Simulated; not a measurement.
Runs of the program on CuO. The typed cell holds 2 atoms: a = 2.993 Å, b = 2.993 Å, c = 2.993 Å, α = 60.00°, β = 60.00°, γ = 60.00°. The cell comes from a database or a generator and needn't be the stable form of this composition.

| task | level | U | cell | k mesh | atoms under strain | hubbard projectors | double counting | gap on the mesh (eV) | pressure (GPa) | relaxed volume (Å³/atom) |
| --- | --- | --- | --- | --- | --- | --- | --- | --- | --- | --- |
| elastic constants | LDA | - | as given | 9 × 9 × 9 | relaxed | - | - | none | (a) | - |
| relaxation of cell and atoms | PBEsol+D3(BJ) | - | relaxed | 11 × 11 × 11 | - | - | - | none | 0.0 | 8.89 |
| relaxation of cell and atoms | LDA+U | Cu d U = 5.3 eV | relaxed | 11 × 11 × 11 | - | ortho-atomic (the default) | fll (the default) | none | 0.0 | 8.88 |
| relaxation of cell and atoms | BLYP+D3(BJ) | - | relaxed | 11 × 11 × 11 | - | - | - | none | 0.0 | (b) |
| relaxation of cell and atoms | PBEsol+U | Cu d U = 4.5 eV | relaxed | 11 × 11 × 11 | - | ortho-atomic (the default) | fll (the default) | none | 0.0 | 9.20 |

Alike in all rows: potentials or basis built-in PAW; no spin polarisation; cutoff (eV) 420; smearing fermi-dirac 0.05 eV.

**Question.** Estimate the missing entries.

**Answer.** (a) -15.1; (b) 9.38.

Caveats: an odd number of electrons without spin polarisation forces a metal; a magnetic or distorted state may lie lower; the run has no spin polarisation; the PAW data sets come from PBE, with cores solved anew for the run's functional, which leaves a small shift of forces and pressure; the plane-wave basis is chosen anew once the cell has moved, so the energies of steps on either side of that aren't comparable (some runs); semilocal functionals often make such compounds metallic where correlation or magnetic order opens a gap, which also shifts bond lengths (some runs); pairwise dispersion overbinds metals, which lowers pressure and volume (some runs).

A gap of «none» marks a metal or a gap under the smearing width.

Runs at the PBE level aren't shown here.

Wall-clock times with 2 atoms in the input: BLYP+D3(BJ) cell relaxation, 2.1 min; PBEsol+D3(BJ) cell relaxation, 2.4 min; PBEsol+U cell relaxation, 2.7 min; LDA+U cell relaxation, 3 min; LDA elastic-constant run, 3.1 min. They ran on 2 threads of Arm Neoverse V1. Launch command: `dft run input.yaml --threads 2 --pin off --max-ram 5632MiB --backend cpu --events-out ev --progress --plain --runs-dir out`. Each time covers all that its run computed. The hosts were shared, and the program was a development build.
